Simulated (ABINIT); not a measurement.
A run of ABINIT 10.8.3 (patched build):

File run.abi:

```
# Pseudopotentials
pp_dirpath "./"
pseudos "W.upf, Ge.upf"

# Structure
acell 3*1.0
rprim
    -3.0509580122     3.0509580122     7.5281469990
     3.0509580122    -3.0509580122     7.5281469990
     3.0509580122     3.0509580122    -7.5281469990
ntypat 2
znucl 74 32
natom 3
typat 1 2 2
xred
     0.0000000000     0.0000000000     0.0000000000
     0.6667000000     0.6667000000     0.0000000000
     0.3333000000     0.3333000000     0.0000000000
chkprim 0
chksymtnons 0
tolsym 1.0e-6

# Plane-wave basis
ecut 1061.244064 eV

# k points
kptopt 1
ngkpt 8 8 8
nshiftk 1
shiftk 0.0 0.0 0.0

# Exchange and correlation
ixc -116133

# Bands and occupations
nband 26
occopt 3
tsmear 0.05 eV

# SCF cycle
nstep 100
tolvrs 1.0e-10

# Output
iomode 3
prtwf 0
prteig 0
prtebands 0
enunit 2
prtden 1
prtvha 1
prtvclmb 1
prtpot 1
prtelf 1
```

Potentials or basis: PseudoDojo NC SR PBEsol v0.4.1 standard.

The run is started by

```bash
$ abinit run.abi > log 2>&1
```

Hardware: 1 thread of AMD EPYC 9R45 96-Core Processor (Zen 5) (shared host).

How long does it take, and how much memory?

Run time: 2.3 min on 1 thread of AMD EPYC 9R45 96-Core Processor (Zen 5), on a shared host, peak memory 0.16 GiB. Counts: scf iterations 10, mpi ranks 1, k points 59, bands 26, plane waves 3286.
